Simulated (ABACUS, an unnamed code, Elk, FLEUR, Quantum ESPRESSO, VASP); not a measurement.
## RaF2: programs and potentials compared

```xyz
3
Lattice="0.0000 3.1840 3.1840 3.1840 0.0000 3.1840 3.1840 3.1840 0.0000" Properties=species:S:1:pos:R:3 pbc="T T T"
Ra    0.0000    0.0000    0.0000
F     4.7760    4.7760    4.7760
F     1.5920    1.5920    1.5920
```

Alike in all runs: task equation of state; functional PBE; k mesh 7 × 7 × 7; occupations fermi-dirac, width 0.05 eV; no spin polarisation; no spin-orbit coupling.

```csv
program and potentials,plane-wave cutoff (eV),notes,equilibrium volume (Å³/atom),bulk modulus (GPa)
"FLEUR, all-electron, FLAPW",-,-,22.28,50.0
"VASP, PBE PAW files F, Ra_sv, 520 eV",520,-,?,?
"Elk, all-electron APW+lo, large basis",-,-,22.27,48.3
"ABACUS, PseudoDojo NC SR 0.4.1 PBE standard, unnamed-code NC actinides, plane waves",1143,-,22.23,49.3
"Quantum ESPRESSO, SSSP 1.3 efficiency PBE",1075,-,22.46,48.6
"unnamed code, all-electron LAPW, scalar-relativistic",-,-,22.27,49.1
```

Estimate from the other rows what the run with VASP, PBE PAW files F, Ra_sv, 520 eV gave.

Equilibrium volume 22.34 Å³/atom; bulk modulus 48.6 GPa. The other rows, which needn't bracket it: equilibrium volume 22.23 to 22.46; bulk modulus 48.3 to 50.0.

The unnamed code was a development build. The version of Quantum ESPRESSO was 7.5.
